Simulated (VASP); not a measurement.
# YN: relaxation of cell and atoms with PW91+D3(BJ)

The system is YN.

```
CELL_PARAMETERS angstrom
0.00000 2.43850 2.43850
2.43850 0.00000 2.43850
2.43850 2.43850 0.00000
ATOMIC_POSITIONS crystal
Y 0.00000 0.00000 0.00000
N 0.50000 0.50000 0.50000
```

```yaml
Program: VASP 6.6.1
Task: relaxation of cell and atoms
Functional: PW91
Dispersion: D3(BJ)
Potentials_or_basis: VASP PAW PBE potentials, release 64 (Y_sv_GW, N_GW)
Cutoff: 630 eV
k_mesh: 9 × 9 × 9
Occupations: fermi-dirac, width 0.02 eV
Spin: no spin polarisation
Further_INCAR_settings: ALGO = Fast; EDIFF = 1e-06; IBRION = 2; EDIFFG = -0.02; NSW = 40; ISIF = 3
```

```yaml
Relaxed_volume: 14.52 Å³/atom
Relaxed_cell: a = 3.450 Å, b = 3.450 Å, c = 3.450 Å, α = 60.00°, β = 60.00°, γ = 60.00°
Space_group_after_relaxing_to_0.05_Å: Fm-3m (No. 225)
Energy_gained_by_relaxing: 0.0 meV/atom
Ionic_steps: 3
Pressure_after_relaxing: 0.0 GPa
Band_gap_on_the_k_mesh: 0.25 eV, indirect (least direct gap 0.64 eV)
Dispersion_energy_per_atom: -0.215 eV
```

Final structure:
```
Y N
1.0
     0.00000    2.43954    2.43954
     2.43954    0.00000    2.43954
     2.43954    2.43954    0.00000
Y N
1 1
Direct
  0.00000 0.00000 0.00000
  0.50000 0.50000 0.50000
```

Levels at points of the mesh, in eV from the valence-band top:
| k point | band 5 | band 6 | band 7 | band 8 | band 9 | band 10 | band 11 | band 12 |
| --- | --- | --- | --- | --- | --- | --- | --- | --- |
| (0.00, 0.00, 0.00) | -12.87 | 0.00 | 0.00 | 0.00 | 3.14 | 3.14 | 3.14 | 4.28 |

Run time: 19 s on 1 thread of Intel(R) Xeon(R) 6975P-C (Granite Rapids) (shared host), peak memory 0.19 GiB.

Caveat: the PAW data sets were made with another functional, which shifts forces and pressure a little; an odd mesh through Γ misses points on the zone boundary, where band edges often lie. As with any semilocal functional, this PW91 gap is likely too small.
